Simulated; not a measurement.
Li2O with Mg replacing Li — gradients around a point defect

Defect: Mg replacing Li, cell charge +1, 24 atoms; a supercell of Li2O (antifluorite type, Fm-3m) built from a refined structure from the COD, with the ions relaxed around the defect (PBE).

Space group F-43m (No. 216); a = 9.2200 Å.

| site | Wyckoff | site symmetry | x | y | z |
| --- | --- | --- | --- | --- | --- |
| Mg | 4a | -43m | 0.5000 | 0.0000 | 0.5000 |
| Li2 | 24g | 2.mm | 0.7500 | 0.9974 | 0.7500 |
| Li8 | 4b | -43m | 0.0000 | 0.5000 | 0.0000 |
| Li9 | 4d | -43m | 0.7500 | 0.7500 | 0.7500 |
| Li10 | 24f | 2.mm | 0.0000 | 0.7367 | 0.0000 |
| Li16 | 4c | -43m | 0.2500 | 0.2500 | 0.2500 |
| O17 | 16e | .3m | 0.3761 | 0.1239 | 0.3761 |
| O20 | 16e | .3m | 0.8756 | 0.8756 | 0.6244 |

One atom of each set is listed; the run and its k-mesh use a cell of 24 atoms with edges of 6.52, 6.52, 6.52 Å.

Method: Kohn–Sham DFT, PBE, plane waves and PAW, scalar-relativistic, 420 eV cutoff, Γ-centred 4×4×4 k-points, Fermi–Dirac smearing 0.01 eV, cell charge +1.

V_zz is the principal component of the electric field gradient with the largest magnitude, η = (V_xx − V_yy)/V_zz and C_Q = eQV_zz/h.

Moments used: Q(25Mg) = 199.4 mb; Q(17O) = -25.58 mb; Q(7Li) = -40.10 mb.

Problem. List the sites by distance from the defect with their parameters.

Solution. The run is not spin-polarised.

```tsv
site	atoms alike	distance (Å)	to the next image (Å)	V_zz (10²¹ V/m²)	η	C_Q (MHz)
Mg	1	0.00	6.52	0.00	–	0
O17	4	1.98	5.04	0.51	0.00	-0.317
Li10	6	2.43	5.10	-0.16	0.03	0.158
Li2	6	3.26	3.26	-0.038	0.18	0.037
O20	4	3.82	3.82	0.34	0.00	-0.208
Li9	1	3.99	3.99	0.00	–	0
Li16	1	3.99	3.99	0.00	–	0
Li8	1	4.61	4.61	0.00	–	0
```

In the pure host every site is cubic and has no gradient, so all of these come from the defect and its images; values under about 0.05 can also be noise of the relaxation.

The impurity has 4 O at 1.98 Å.

The defect repeats with the cell of 24 atoms, so it feels its images. Li2, O20, Li9, Li16 and Li8 lie about as near to a second image as to the first, so V_zz and η there (zeros too) aren't those beside a lone defect. The relaxation keeps the site symmetry -43m of the start, so the impurity can't leave its site; a start off the site could end lower. A uniform background compensates the cell's charge. With these PAW files V_zz is typically within 2 to 3 % of all-electron values, but misses above 10 % occur on Li. The cell keeps the host's lattice, and with the defect in it the PBE pressure is 12 GPa (in a charged cell this depends on the convention for the mean potential).

Time and hardware: the run behind this (24 atoms in its input) needed 46 s (wall time) on one thread of Arm Neoverse V1, with a peak memory of 0.49 GiB. Launch command: `dft run input.yaml --threads 1 --pin off --max-ram 3072MiB --backend cpu --events-out ev --progress --plain --runs-dir out`. The machine was shared, and the program was a development build.
